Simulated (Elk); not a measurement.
The system is BaTiO3.

```
CELL_PARAMETERS angstrom
4.00600 0.00000 0.00000
0.00000 4.00600 0.00000
0.00000 0.00000 4.00600
ATOMIC_POSITIONS crystal
Ba 0.50000 0.50000 0.50000
Ti 0.00000 0.00000 0.00000
O 0.00000 0.00000 0.50000
O 0.00000 0.50000 0.00000
O 0.50000 0.00000 0.00000
```

Base run:

| Property | Result |
| --- | --- |
| Program | Elk 11.2.3 (patched build) |
| Functional | TB-mBJ |
| Potentials or basis | APW+lo |
| rgkmax | 8 |
| k mesh | 7 × 7 × 7 |
| Occupations | fermi-dirac, width 0.05 eV |
| Spin | no spin polarisation |

Its results: band gap on the k mesh 2.50 eV, indirect (least direct gap 2.60 eV).

**Question.** The run is repeated on the same cell with these changes: functional from TB-mBJ to LDA. What comes out?

**Answer.** Band gap on the k mesh 1.77 eV, indirect (least direct gap 1.82 eV).

Caveats: spin-orbit coupling is left out, which moves the levels of the heavy elements; this is a model potential without an energy functional, so only levels have meaning (some runs).

A k mesh can miss the band edges.

Not every run made on this cell is shown here.

Wall times with 5 atoms in the input: LDA band structure, 29 s; TB-mBJ band structure, 2.3 min. They ran on 8 threads of Arm Neoverse V2. Launch command: `OMP_NUM_THREADS=8 elk`. This isn't a like-for-like benchmark. The hosts were shared, so the times are rough.
